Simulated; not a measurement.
TlIn₂GaTe₄ (I222) from a database structure, relaxed with r2SCAN+rVV10. Space group I222 (No. 23), orthorhombic; conventional cell a = 7.013 Å, b = 8.443 Å, c = 8.482 Å, 31.39 Å³ an atom. Around Tl lie 2 In at 3.51 Å and 8 Te at 3.53–3.63 Å; around In lie 4 Te at 2.81 Å; around In lie 2 Tl at 3.51 Å and 8 Te at 3.51–3.65 Å; around Ga lie 4 Te at 2.66 Å; around Te lie 1 Ga at 2.66 Å and 3 In at 2.81–3.65 Å and 2 Tl at 3.53–3.63 Å.

3 runs of the program on this cell differ in the functional (and in the settings that go with it). Levels are in eV from each run's valence top; v1 is the last filled band, c1 the first empty one.

Run A, mean stress +1.8 GPa (compression positive):
```
point     v4     v3     v2     v1    c1    c2
    Γ  -1.40  -1.39  -1.07  -0.92  1.74  2.49
   F₂  -1.46  -1.44  -0.87  -0.01  0.17  1.50
    X  -1.57  -1.57  -0.86   0.00  0.22  1.19
```

Run B, mean stress +0.9 GPa (compression positive):
```
point     v4     v3     v2     v1    c1    c2
    Γ  -1.48  -1.46  -1.17  -1.00  2.06  2.74
   F₂  -1.57  -1.55  -0.97  -0.01  0.41  1.81
    X  -1.68  -1.68  -0.96   0.00  0.49  1.39
```

Run C, mean stress +0.6 GPa (compression positive):
```
point     v4     v3     v2     v1    c1    c2
    Γ  -1.61  -1.60  -1.31  -1.06  2.31  3.18
   F₂  -1.69  -1.68  -1.10  -0.02  0.55  1.96
    X  -1.82  -1.82  -1.09   0.00  0.59  1.72
```

Problem. Match the runs to PBE, r2SCAN, HSE06.

Solution. A is PBE, B is r2SCAN, C is HSE06. In order of the gap: PBE 0.07, r2SCAN 0.31, HSE06 0.53 eV.

(Simulation; spin polarisation is off.)

Spin-orbit coupling is left out; in compounds of Pb, Bi, Tl or Hg it can lower a gap by up to about 1 eV, split its edges or invert the bands.

The stress of a hybrid is loosely converged in these runs.

Gaps or overlaps of about a tenth of an eV are at the limit of these meshes: between the points read a gap can be smaller or closed.

Timing: 5 timed runs behind this (inputs of 8 atoms) needed 56 s to 10 min of wall time each (median 77 s), on 4 threads of Arm Neoverse V1. Among them: PBE band structure, 56 s; r2SCAN single point, 61 s; r2SCAN+rVV10 relaxation, 2 min; HSE06 single point, 10 min. Launch command: `dft run input.yaml --threads 4 --pin off --max-ram 5529MiB --backend cpu --events-out ev --progress --plain --runs-dir out`. The times give a sense of scale, and aren't a controlled comparison. The hosts were shared, so the times are rough. The program was a development build.
